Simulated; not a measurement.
# ZrO2: response to strain, part 2 of 2

ZrO2 is deformed so: equal xx and yy strain of +3 %. What stress and forces result, by LAPW, PAW and all-electron datasets made for the crystal?

DFT PBEsol; a database cell (COD). «Crystal datasets» are all-electron PAW datasets made for this crystal.

## Step 5: Datasets made for this crystal

Input file input.yaml:

```yaml
crystal:
  lattice:
    - [3.703983, 0.0, 0.0]
    - [0.0, 3.703983, 0.0]
    - [0.0, 0.0, 5.177]
  atoms:
    - { symbol: Zr, position: [0.0, 0.0, 0.0] }
    - { symbol: Zr, position: [0.5, 0.5, 0.5] }
    - { symbol: O, position: [0.0, 0.5, 0.203] }
    - { symbol: O, position: [0.0, 0.5, 0.703] }
    - { symbol: O, position: [0.5, 0.0, 0.297] }
    - { symbol: O, position: [0.5, 0.0, 0.797] }
kpoints:
  mp_grid: { grid: [6, 6, 4] }
scf:
  occupations: { method: fermi_dirac, width: 0.01 }
hamiltonian:
  xc: pbesol
  pseudopotentials: { kind: all_electron, datasets: crystal }
output:
  forces: true
  stress: true
  eigenvalues: true
  efg: { contact_densities: true }
```

Launch:

```bash
$ dft run input.yaml --threads 2 --pin off --max-ram 8192MiB --backend cpu --events-out ev --progress --plain --runs-dir out
```

Log:

```text
hamiltonian.pseudopotentials.datasets: crystal makes datasets for this crystal and solves the spheres of its atoms anew in each pass: cutoff 380.0 eV, the density's 1520.0 eV; for an error of 0.50 meV an atom under PBE, 3.0 meV for the cell; an energy difference from a run of another recipe may be off by several times the error for the cell, under r2SCAN by more, where some 0.1 meV an atom stays at smaller errors; O in spheres of 1.005 Å, 6 of its electrons in bands; Zr in spheres of 1.122 Å, 12 of its electrons in bands
Zr: output.efg is read without spin–orbit coupling, which moves field gradients at and beside such atoms by some per cent and up to a factor of two; PAW files take it under magnetization.noncollinear and magnetization.spin_orbit
Engine: dft
Pseudopotentials: kind: all_electron
Pseudopotential: Zr, paw, valence charge 12, recommended cutoff 380 eV (normal), Koelling and Harmon's equation, gaussian nucleus
Pseudopotential: O, paw, valence charge 6, recommended cutoff 380 eV (normal), Koelling and Harmon's equation, gaussian nucleus
Functional definition: PBEsol
  exchange = pbesol_x
  correlation = pbesol_c
Crystal: 6 atoms, lattice volume = 71.026 Å³
Basis set: ecut = 380 eV, 1205 PW (Γ), exchange–correlation on 48×48×72 points (8 copies of the dense FFT grid, shifted against one another)
Bands: 30, of which v1, the nominal top of the filled ones, is band 24 counted from 1 (23 counted from 0)
Symmetry: 16 space group operations
Space group: P42/nmc (ITA 137), of the structure as read, at distance tolerance 4.1e-5 Å
k-points: 30 of 144
Non-local potential: Zr, projectors of the file, l = 0: 2, l = 1: 2, l = 2: 1
Non-local potential: O, projectors of the file, l = 0: 1, l = 1: 2
PAW form: soft (Blöchl's): semilocal exchange-correlation on the pseudo side does not see the compensation charge
PAW one-centre angular grid: Zr, 590 points (default); XC on its mesh's 1823 points in the sphere
PAW one-centre angular grid: O, 110 points (default); XC on its mesh's 1947 points in the sphere
Initial density: superposition of atomic densities (neutral atoms: chi_scale 0, normalization atom)
Initial wavefunctions: pseudopotential atomic-orbital guess
Functional: x = pbesol(κ = 0.804, μ = 0.12345679012345678), c = pbesol(β = 0.046)
iter 1 solved again at ethr=6.01e-2 eV; its pass at ethr=1.00e-1 eV (dr2=2.88e1 eV) is discarded
SCF iter   1: F=—  HF=-203928.902035 eV  |F-HF|=—  |Δ(HF+E_count)|=         —  Δρ=1.92e-1  dr2=2.86e1  ethr=6.01e-2  ⟨swp⟩=2.0  Hψ=4341  notcnv=0
preconditioner: auto → Resta (q_TF=auto, 2.556 Å⁻¹)  ε∞=3.6  [insulator: Δε(μ)=6.932 eV  Ē_g=18.040 eV  σ=0.010 eV  W_gap=1.00  n_scr=20 (ndim 8)  ℏωp=29.2 eV  f_vac=0.000  D(μ)=0.00/eV (n_scr^D=0)  ε∞_Penn≈3.6]
iter 2 solved again at ethr=2.22e-3 eV; its pass at ethr=5.96e-2 eV (dr2=1.07e0 eV) is discarded
SCF iter   2: F=—  HF=-203921.906330 eV  |F-HF|=—  |Δ(HF+E_count)|=    7.00e0  Δρ=6.15e-2  dr2=1.06e0  ethr=2.22e-3  ⟨swp⟩=3.1  Hψ=4387  notcnv=0  defer=8
SCF iter   3: F=—  HF=-203921.565136 eV  |F-HF|=—  |Δ(HF+E_count)|=   3.41e-1  Δρ=2.78e-2  dr2=3.70e-1  ethr=2.22e-3  ⟨swp⟩=3.2  Hψ=2107  notcnv=0  defer=8
SCF iter   4: F=—  HF=-203921.495479 eV  |F-HF|=—  |Δ(HF+E_count)|=   6.97e-2  Δρ=5.07e-3  dr2=1.25e-2  ethr=7.71e-4  ⟨swp⟩=3.6  Hψ=2007  notcnv=0  defer=15
SCF iter   5: F=—  HF=-203921.502010 eV  |F-HF|=—  |Δ(HF+E_count)|=   6.53e-3  Δρ=1.50e-3  dr2=1.42e-3  ethr=2.61e-5  ⟨swp⟩=4.4  Hψ=2508  notcnv=0  defer=29
SCF iter   6: F=—  HF=-203921.502345 eV  |F-HF|=—  |Δ(HF+E_count)|=   3.35e-4  Δρ=4.75e-4  dr2=2.10e-4  ethr=2.96e-6  ⟨swp⟩=4.0  Hψ=2497  notcnv=0  defer=15
SCF iter   7: F=—  HF=-203921.502429 eV  |F-HF|=—  |Δ(HF+E_count)|=   8.38e-5  Δρ=9.87e-5  dr2=1.02e-5  ethr=4.39e-7  ⟨swp⟩=3.2  Hψ=1999  notcnv=0  defer=5
SCF iter   8: F=—  HF=-203921.502431 eV  |F-HF|=—  |Δ(HF+E_count)|=   2.22e-6  Δρ=4.94e-5  dr2=2.06e-6  ethr=2.13e-8  ⟨swp⟩=3.3  Hψ=1816  notcnv=0
SCF iter   9: F=-203921.502431 eV  HF=-203921.502432 eV  |F-HF|=2.58e-8  |Δ(HF+E_count)|=   1.66e-7  Δρ=9.19e-6  dr2=4.98e-8  ethr=4.29e-9  ⟨swp⟩=4.0  Hψ=2043  notcnv=0  defer=1
SCF 1 converged in 9 iterations: F = -203921.502428 eV  dr2 = 4.98e-8
  Residual-converged pass: ⟨swp⟩=4.9  Hψ=2845  notcnv=0  max |occ|·‖R‖ = 6.6e-6 eV (tolerance 6.7e-6 eV)  dr2=5.69e-8  dr2_onsite=2.37e-8  max |Δocc| = 0.0e0
SCF converged after 9 iterations
Free energy (F): -203921.502428 eV
Harris-Foulkes:  -203921.502428 eV  (|F-HF|=2.58e-8)
Internal energy: -203921.502428 eV  (E = F + TS)
E sigma→0 (E₀):  -203921.502428 eV
Past the cutoff: the bands carry plane waves up to 1.75 times it, of which those up to 1.5 times it add -0.000119 eV an atom, each by itself; the spheres take 0.000124 eV an atom off the energy for waves past 1.75 times it
By the cutoff:   a pressure is off by up to 0.006 GPa (1.2 times the spheres' own share and the shells' term, over an atom's volume, and 0.004 GPa: a bound that held against runs at twice the plane waves)
Past the cutoffs: a stress includes 0.0017 GPa for waves and charges beyond them, in addition to the slope of what the spheres take
In the spheres:  the bands' charges fall short by 1.5e-6 e at most (sound up to 1e-3)
Fermi energy:    13.388997 eV
--- Per-component energies (eV) ---
  The terms above E_closure are by the made datasets' own strengths, without shells solved beside the bands.
--- Forces (eV/Å), atoms counted from 1 ---
  atom   1  Zr    -0.00000000     0.00000000     0.00000000
  atom   2  Zr    -0.00000000     0.00000000     0.00000000
  atom   3  O     -0.00000000     0.00000000    -0.22017690
  atom   4  O     -0.00000000     0.00000000    -0.22017690
  atom   5  O      0.00000000     0.00000000     0.22017690
  atom   6  O      0.00000000     0.00000000     0.22017690
  max |Σ_I F_I| component: 2.78e-17 eV/Å
--- Stress (GPa, compression-positive) ---
      -18.789302       0.000000      -0.000000
        0.000000     -18.789302       0.000000
       -0.000000       0.000000      -6.960057
  P = ⅓ Tr σ = -14.8462 GPa (-148.462 kbar)
--- PAW observables at the nuclei: V_zz in 10²¹ V/m², potentials from the cell's mean, atoms counted from 1 ---
  atom   1  Zr V_zz =    +5.621077   η = 0.0000   by run symmetry: allowed
            electrostatic potential = -5923.069130 V   contact ρ = 489780.684029 e/Å³
  atom   2  Zr V_zz =    +5.621077   η = 0.0000   by run symmetry: allowed
            electrostatic potential = -5923.069130 V   contact ρ = 489780.684029 e/Å³
  atom   3  O  V_zz =    +1.152542   η = 0.9672   by run symmetry: allowed
            electrostatic potential = -626.299944 V   contact ρ = 2143.945107 e/Å³
  atom   4  O  V_zz =    +1.152542   η = 0.9672   by run symmetry: allowed
            electrostatic potential = -626.299944 V   contact ρ = 2143.945107 e/Å³
  atom   5  O  V_zz =    +1.152542   η = 0.9672   by run symmetry: allowed
            electrostatic potential = -626.299944 V   contact ρ = 2143.945107 e/Å³
  atom   6  O  V_zz =    +1.152542   η = 0.9672   by run symmetry: allowed
            electrostatic potential = -626.299944 V   contact ρ = 2143.945107 e/Å³
--- Band table (eV; the first three rows and the last of 30) ---
  k-point 0: bands = ["-36.1276", "-36.0842", "-14.5602", "-14.1403", "-14.1403", "-14.0441", "-14.0070", "-14.0070", "-5.8101", "-4.6969", "-4.0652", "-3.7044", "6.6522", "7.0531", "7.2105", "7.2105", "9.0398", "9.0398", "10.2039", "10.2039", "11.2125", "11.2938", "11.2938", "11.5911", "15.1048", "15.6839", "16.2573"]
  k-point 1: bands = ["-36.1212", "-36.0906", "-14.4922", "-14.1283", "-14.1210", "-14.1210", "-14.0267", "-14.0267", "-5.5731", "-4.5675", "-4.3509", "-3.8651", "7.1778", "7.3601", "7.3601", "7.6071", "8.5262", "8.5262", "10.2824", "10.6166", "10.6166", "10.7185", "11.3437", "11.3437", "15.2641", "15.9187", "16.1592"]
  k-point 2: bands = ["-36.1059", "-36.1059", "-14.3182", "-14.3182", "-14.0769", "-14.0769", "-14.0711", "-14.0711", "-4.9839", "-4.9839", "-4.2333", "-4.2333", "7.7195", "7.7195", "7.9281", "7.9281", "8.5634", "8.5634", "9.0304", "9.0304", "10.9051", "10.9051", "11.3939", "11.3939", "15.6819", "15.6819", "16.3077"]
  k-point 29: bands = ["-36.0834", "-36.0834", "-14.3943", "-14.3943", "-14.3943", "-14.3943", "-14.1672", "-14.1672", "-4.2037", "-4.2037", "-4.2037", "-4.2037", "7.4176", "7.4176", "7.7293", "7.7293", "9.7881", "9.7881", "9.7881", "9.7881", "10.0242", "10.0242", "11.3540", "11.3540", "16.1710", "16.1710", "16.7714"]
```

Wall time 7.2 s (2 threads of Intel Xeon Platinum 8488C (Sapphire Rapids), shared host); peak memory 0.63 GiB.

Result: pressure -14.85 GPa; gap on the k mesh 3.45 eV; largest force 0.220 eV/Å; Vzz Zr1 5.62 (η = 0.00), O3 1.15 (η = 0.97) (10²¹ V/m²).

## Step 6: Stress and forces compared

Stress (GPa, compression positive):

```
          method      xx      yy     zz    yz    xz    xy
            LAPW  -18.79  -18.79  -6.96  0.00  0.00  0.00
             PAW  -18.78  -18.78  -6.96  0.00  0.00  0.00
crystal datasets  -18.79  -18.79  -6.96  0.00  0.00  0.00
```

Forces (eV/Å):

```
atom  LAPW x  LAPW y  LAPW z  PAW x  PAW y   PAW z  crystal datasets x  crystal datasets y  crystal datasets z
 Zr1   0.000   0.000   0.000  0.000  0.000   0.000               0.000               0.000               0.000
 Zr2   0.000   0.000   0.000  0.000  0.000   0.000               0.000               0.000               0.000
  O3   0.000   0.000  -0.220  0.000  0.000  -0.219               0.000               0.000              -0.220
  O4   0.000   0.000  -0.220  0.000  0.000  -0.219               0.000               0.000              -0.220
  O5   0.000   0.000   0.220  0.000  0.000   0.219               0.000               0.000               0.220
  O6   0.000   0.000   0.220  0.000  0.000   0.219               0.000               0.000               0.220
```

```
          method  pressure (GPa)  gap on the k mesh (eV)  largest force (eV/Å)  Vzz Zr1 (10²¹ V/m²)  Vzz O3 (10²¹ V/m²)  SCF cycles, all passes
            LAPW          -14.85                    3.45                 0.220                    –                   –                      10
             PAW          -14.84                    3.45                 0.219                 5.57                1.15                       7
crystal datasets          -14.85                    3.45                 0.220                 5.62                1.15                       9
```

## Step 7: What came out

This closing draws on all 2 parts.

```
                                 quantity                                                 value
                                 pressure  LAPW -14.85, PAW -14.84, crystal datasets -14.85 GPa
largest shear or deviatoric stress (LAPW)                                              7.89 GPa
```

The largest part of the stress beyond the pressure is 7.89 GPa in size, in the zz component; the atoms are carried along and not relaxed. No run of the undeformed cell stands beside it, so the pressure holds what the given cell had before the change. PAW: stress within 0.01 GPa of LAPW, forces within 2 meV/Å. Crystal datasets: stress within 0.01 GPa of LAPW, forces within 1 meV/Å.
